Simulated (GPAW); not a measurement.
Ta:

```
Ta
1.0
     2.90037    0.00000    0.00000
    -1.45019    2.51180    0.00000
     0.00000    0.00000    5.16627
Ta
2
Direct
  0.33333 0.66667 0.25000
  0.66667 0.33333 0.75000
```

This isn't the form of Ta at room conditions, which is bcc.

- Program: GPAW 26.7.0
- Task: relaxation of cell and atoms
- Functional: PBEsol
- Dispersion: D3
- Potentials or basis: PAW data sets generated in the run's folder for this functional
- Cutoff: 600 eV
- Basis: pw
- k mesh: 9 × 9 × 5
- Occupations: fermi-dirac, width 0.05 eV
- Spin: no spin polarisation

At the start: pressure -11.8 GPa; volume 18.82 Å³/atom.

Q: Where does the relaxation end?

A: Over 6 steps the energy falls by 46.3 meV/atom and the volume is 17.69 Å³/atom (-6.0 %); space group P6_3/mmc (No. 194, to 0.05 Å).

The path:
```
step  energy change (eV)  largest force (eV/Å)  pressure (GPa)  volume (Å³)
   1              0.0000                0.0000          -11.77        37.64
   2             -0.0653                0.0001           -6.59        36.54
   3             -0.0920                0.0001            0.53        35.26
   4             -0.0922                0.0000            0.05        35.34
   5             -0.0924                0.0000           -0.07        35.36
   6             -0.0926                0.0000           -0.10        35.38
```

Final structure:
```yaml
crystal:
  lattice:
    - [2.83100, 0.00000, 0.00000]
    - [-1.41550, 2.45172, 0.00000]
    - [0.00000, 0.00000, 5.09675]
  atoms:
    - { symbol: Ta, position: [0.33333, 0.66667, 0.25000] }
    - { symbol: Ta, position: [0.66667, 0.33333, 0.75000] }
```

Caveat: the real-space grid changes only in steps as the cell moves; pairwise dispersion overbinds metals, which lowers pressure and volume.

Timing: the PBEsol+D3 cell relaxation behind this (2 atoms in its input) took 2.3 min on one thread of Arm Neoverse V2. The host was shared with other jobs, which can slow a run.
